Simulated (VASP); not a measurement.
# NiO2: single point with PBE+U

The system is NiO2.

```
Ni O
1.0
     1.39939    2.42382    0.00000
    -4.19817    2.42382    0.00000
     0.00000    0.00000    4.61827
Ni O
2 4
Direct
  0.00000 0.00000 0.50000
  0.50000 0.50000 0.50000
  0.50000 0.16667 0.29396
  0.00000 0.66667 0.29396
  0.50000 0.83333 0.70604
  0.00000 0.33333 0.70604
```

The cell comes from a database or a generator and needn't be the stable form of this composition.

```
Program                : VASP 6.6.1
Task                   : single point
Functional             : PBE
Potentials or basis    : VASP PAW PBE potentials, release 64 (Ni, O)
Cutoff                 : 520 eV
k mesh                 : 7 × 4 × 5
Occupations            : fermi-dirac, width 0.05 eV
Spin                   : no spin polarisation
Hubbard terms          : Ni d U = 6 eV
Supercell matrix       : [1, 1, 0, -1, 1, 0, 0, 0, 1]
Further INCAR settings : ALGO = Fast; EDIFF = 1e-07
```

```
Pressure               : -4.6 GPa
Largest force          : 0.388 eV/Å
Band gap on the k mesh : 1.28 eV
```

Forces in eV/Å, atoms in the order of the input:
```
Ni   0.000  0.000  0.000
Ni   0.000  0.000  0.000
O    0.000  0.000  0.388
O    0.000  0.000  0.388
O    0.000  0.000 -0.388
O    0.000  0.000 -0.388
```

Stress tensor (GPa, compression positive):
```
-5.76 -0.01  0.00
-0.01 -5.77  0.00
 0.00  0.00 -2.23
```

Levels at points of the mesh, in eV from the valence-band top:
```csv
k point,band 19,band 20,band 21,band 22,band 23,band 24,band 25,band 26
"(0.00, 0.00, 0.00)",-1.41,-0.52,-0.52,-0.20,1.87,2.50,2.52,2.52
"(0.00, 0.50, 0.00)",-0.94,-0.94,-0.19,-0.19,1.58,1.58,2.42,2.42
```

Eigenvalues of the final occupation matrices:
```csv
site,spin,trace,eigenvalues
site 1 d,1,4.20,0.61 0.61 0.99 1.00 1.00
site 1 d,2,4.20,0.61 0.61 0.99 1.00 1.00
site 2 d,1,4.20,0.61 0.61 0.99 1.00 1.00
site 2 d,2,4.20,0.61 0.61 0.99 1.00 1.00
```

It took 2.3 min on 1 thread of Intel(R) Xeon(R) Platinum 8488C (Sapphire Rapids), with other jobs on the host, peak memory 0.2 GiB.

Caveat: an odd mesh through Γ misses points on the zone boundary, where band edges often lie. Spin polarisation is off, so any magnetic state and its effect on volume and gap are missing.
